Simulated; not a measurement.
Space group Pm-3m (No. 221). a = 4.817 Å, b = 4.817 Å, c = 4.817 Å, α = 90.00°, β = 90.00°, γ = 90.00°
| atom | site | symmetry | x | y | z |
| --- | --- | --- | --- | --- | --- |
| Ca | 3c | 4/mm.m | 0.0000 | 0.5000 | 0.5000 |
| Ge | 1a | m-3m | 0.0000 | 0.0000 | 0.0000 |
| N | 1b | m-3m | 0.5000 | 0.5000 | 0.5000 |

Equation of state of this Ca₃GeN structure (not necessarily the ground state), with shape and atoms relaxed at each volume where symmetry leaves them free. It has no gap at any of these volumes. All numbers below come from DFT PBE, scalar-relativistic, plane waves, PAW.

Settings: cutoff 420 eV, Γ-centred mesh 8×8×8 on the computed 5-atom cell, Gaussian smearing of 0.10 eV; no spin polarisation.

```tsv
V (Å³/atom)	E − E(largest V) (meV/atom)	P (GPa)
19.676	35.98	9.20
20.347	3.66	6.33
21.018	-17.56	3.89
21.689	-29.30	1.80
22.359	-32.92	0.00
23.030	-29.57	-1.53
23.701	-20.25	-2.85
24.595	0.00	-4.32
```

**Question.** Fit a third-order Birch–Murnaghan equation to E(V).

**Answer.** V0 = 22.36 Å³/atom, B0 = 55 GPa, B0' = 4.1.

Spin polarisation was left out, and a magnetic state may lie lower.

Wall times with 5 atoms in the input, where recorded: PBE single point (7 runs), 5.8 to 8 s each; PBE cell relaxation, 27 s. They ran on one thread (processor not recorded). This isn't a like-for-like benchmark. The program was a development build.
